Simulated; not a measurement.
HfTaCN: the effect of functional

HfTaCN:

```
Ta Hf N C
1.0
     1.59696    0.92200    5.23866
    -1.59696    0.92200    5.23866
     0.00000   -1.84401    5.23866
Ta Hf N C
1 1 1 1
Direct
  0.25366 0.25366 0.25366
  0.74708 0.74708 0.74708
  0.50174 0.50174 0.50174
  0.99753 0.99753 0.99753
```

The cell comes from a database or a generator and needn't be the stable form of this composition.

Alike in all runs:

| Property | Result |
| --- | --- |
| Program | unnamed code |
| Task | band structure |
| Potentials or basis | all-electron LAPW, scalar-relativistic |
| Basis error allowed | 0.002 eV/atom |
| k mesh | 10 × 10 × 10 |
| Occupations | fermi-dirac, width 0.05 eV |
| Spin | no spin polarisation |

| functional | cutoff | pressure (GPa) | largest force (eV/Å) |
| --- | --- | --- | --- |
| PBEsol | 308 eV (chosen from the basis error) | ? | ? |
| LDA | 309 eV (chosen from the basis error) | -14.0 | 0.14 |
| r2SCAN | 308 eV (chosen from the basis error) | -3.6 | 0.06 |

Problem. What does the run with functional PBEsol give?

Solution. Pressure -8.1 GPa; largest force 0.15 eV/Å.

Wall times with 4 atoms in the input: PBEsol band structure, 1.9 min; LDA band structure, 1.9 min; r2SCAN band structure, 1.9 min. They ran on 2 threads of Arm Neoverse V2. Each time covers all that its run computed. The hosts were shared, so the times are rough. The program was a development build.
